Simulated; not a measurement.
## Charge transition levels of the Mo vacancy in MoSe2, term by term

The calculation used an electronic-structure code, DFT PBE, scalar-relativistic, plane waves, PAW. Settings: 420 eV cutoff, 2×2×2 k-mesh, shifted by half a step, Gaussian smearing of 0.01 eV, collinear spin.

Host crystal, relaxed:

```cif
data_structure
_symmetry_space_group_name_H-M 'P 1'
_symmetry_Int_Tables_number 1
_cell_length_a 7.7371
_cell_length_b 7.7371
_cell_length_c 7.7371
_cell_angle_alpha 24.786
_cell_angle_beta 24.786
_cell_angle_gamma 24.786
_cell_volume 71.59
loop_
_atom_site_label
_atom_site_type_symbol
_atom_site_fract_x
_atom_site_fract_y
_atom_site_fract_z
_atom_site_occupancy
Mo1 Mo 0.66678 0.66678 0.66678 1
Se1 Se 0.40765 0.40765 0.40765 1
Se2 Se 0.25924 0.25924 0.25924 1
```

The Mo vacancy was set at (0.667, 0.667, 0.667) of the host cell, in a supercell of 39 sites (931 Å³), relaxed at fixed cell in each charge q. The host's Kohn–Sham gap is 1.42 eV and its static dielectric constant 11.4 (mean). For each charge: the supercell's free energy over the neutral one with q electrons exchanged at the valence band top, F(q) − F(0) + qE_v; the image-charge term; and the term that aligns the potential far from the defect with the host's.

```tsv
q	F(q) − F(0) + qE_v (eV)	image charge (eV)	alignment (eV)
+1	0.089	0.211	-0.534
0	0.000	0.000	0.000
-1	-0.032	0.211	0.452
-2	0.070	0.845	0.833
-3	0.266	1.901	1.190
```

**Question.** Add the terms and find the levels between neighbouring charges, ε(q/q′) = [A(q′) − A(q)]/(q − q′), with and without the two corrections.

**Answer.** A(q): -0.234 eV for +1, 0.000 eV for 0, 0.632 eV for -1, 1.748 eV for -2, 3.357 eV for -3.
```
  level corrected (eV over E_v) uncorrected (eV)
 (+1/0)                     0.23             -0.09
 (0/-1)                     0.63             -0.03
(-1/-2)                     1.12              0.10
(-2/-3)                     1.61              0.20
```

As a check, a point charge in a simple cubic cell of this volume has q²αe²/(2εL) = 0.184 q² eV (e² = 14.40 eV Å, α = 2.837, L = 9.76 Å); the shape of the real cell and the anisotropy of ε can change it somewhat. The term grows as q², so it pushes donor levels down and acceptor levels up.

**Question.** Which of these charges is lowest with the Fermi level at the valence band top, at mid-gap and at the conduction band bottom?

**Answer.** The line A(q) + qE_F that lies lowest gives the charge: +1 at E_F = 0.00 eV, -1 at E_F = 0.71 eV, -2 at E_F = 1.42 eV. (-2/-3) falls outside this Kohn–Sham gap, so the change of charge isn't reached within it; the real gap is usually wider and may hold a localised level, while a level that comes from a carrier in the host's bands only marks the band edge and moves with it. In charge +1, 0, -1 the cell has partly filled levels, from a carrier spread over the host's bands, a defect level that the small cell broadens into a band, or a degenerate defect level that the symmetric start can't split, so the levels beside it are doubtful. In charge -3 the extra carrier may sit in the host's bands, sampled away from their edge; a term of -0.18 eV would put the level beside it at that edge (it also undoes corrections that don't apply to a spread carrier) and isn't included above. Charges beyond those computed could lie lower near the band edges.

**Question.** The neutral defect forms at 5.88 eV with atoms taken from and returned to the elements. What are the formation energies at those three Fermi levels, and what share of sites would hold the defect at 1200 K with E_F at mid-gap, if the host still stood at that temperature?

**Answer.** E_f = E_f(0) + A(q) + qE_F = 5.64, 5.80, 4.78 eV. In the dilute limit the share is exp(−E_f/k_BT) = exp(−5.798/0.1034) = 4.5×10⁻²⁵, leaving out degeneracy and vibrational entropy. This is the Mo-rich limit; a poorer supply of Mo lowers E_f, in a binary host by up to its heat of formation per Mo atom. The small cell and the narrow Kohn–Sham gap leave errors of tenths of an eV or more, which change the share by orders of magnitude.

This form isn't the usual stable structure of the compound.

Run times: 8 of the runs behind this needed 3.3 s to 6.9 min of wall time each (median 3 min), on 1 to 4 threads of Intel Xeon 6975P-C (Granite Rapids) or Intel Xeon at 2.5 GHz (Skylake/Cascade Lake), where recorded. Among them: PBE single point (39 atoms), 51 s on 4 threads; PBE relaxation (5 runs, 38 atoms), 2.8 to 6.9 min each on 4 threads. Launch command of the longest: `dft run input.yaml --threads 4 --pin off --max-ram 10240MiB --backend cpu --events-out ev --progress --plain --runs-dir out`. This isn't a like-for-like benchmark. Some machines were shared with other jobs. The program was a development build.
